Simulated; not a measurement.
**How much do the gradients of CdAg2GeS4 depend on the method?**

Cell: a computed structure from the Materials Project (it need not be an observed phase), taken as it stands.

Space group Pmn2_1 (No. 31); a = 7.7880, b = 7.0445, c = 6.6362 Å.

```
site  Wyckoff  site symmetry       x       y       z
  Cd       2a            m..  0.0000  0.1445  0.0158
  Ag       4b              1  0.2430  0.3238  0.4947
  Ge       2a            m..  0.5000  0.1737  0.0121
  S9       2a            m..  0.0000  0.8199  0.1766
 S10       4b              1  0.7685  0.6663  0.6191
 S11       2a            m..  0.0000  0.1212  0.6310
```

One atom of each set is listed.

First run. Computed with an electronic-structure code: DFT, PBE, plane waves and PAW, scalar-relativistic, 420 eV cutoff, Γ-centred 4×4×4 k-points, Fermi–Dirac smearing 0.02 eV.

| site | V_zz (10²¹ V/m²) | η |
| --- | --- | --- |
| Cd | 2.66 | 0.24 |
| Ag | 3.88 | 0.95 |
| Ge | 0.65 | 0.60 |
| S9 | 13.66 | 0.40 |
| S10 | 11.53 | 0.30 |
| S11 | 12.78 | 0.60 |

Second run. The same atoms and settings, except that the functional is r2SCAN and the cutoff is 500 eV.

Q: What does the second run give?

A: 

```json
{"site": "Cd", "V_zz": "2.76", "η": "0.25", "change of V_zz": "+0.10"}
{"site": "Ag", "V_zz": "4.29", "η": "0.94", "change of V_zz": "+0.41"}
{"site": "Ge", "V_zz": "0.65", "η": "0.65", "change of V_zz": "0.00"}
{"site": "S9", "V_zz": "13.80", "η": "0.39", "change of V_zz": "+0.14"}
{"site": "S10", "V_zz": "11.83", "η": "0.28", "change of V_zz": "+0.30"}
{"site": "S11", "V_zz": "12.99", "η": "0.57", "change of V_zz": "+0.21"}
```

The largest change of V_zz is on Ag, from 3.88 to 4.29. In per cent, |V_zz| changes by +4 on Cd, +11 on Ag, 0 on Ge, +1 to +3 on S (all sites that start above 0.5).

Without spin–orbit coupling (the program notes it for Ag and Cd) the gradients can shift by some per cent, and by up to a factor of two, as the program warns.
For the first run: With a gap of 0.7 eV on this mesh, small gradients can still move by 0.1 × 10²¹ V/m² or more as the k-mesh gets denser.

Run times: of two timed runs behind this (inputs of 16 atoms), the shorter took 2.2 min of wall time and the longer 4.6 min, on one thread of Arm Neoverse V2. Launch command: `dft run input.yaml --threads 1 --pin off --max-ram 2560MiB --backend cpu --events-out ev --progress --plain --runs-dir out`. The hosts were shared, and the program was a development build.
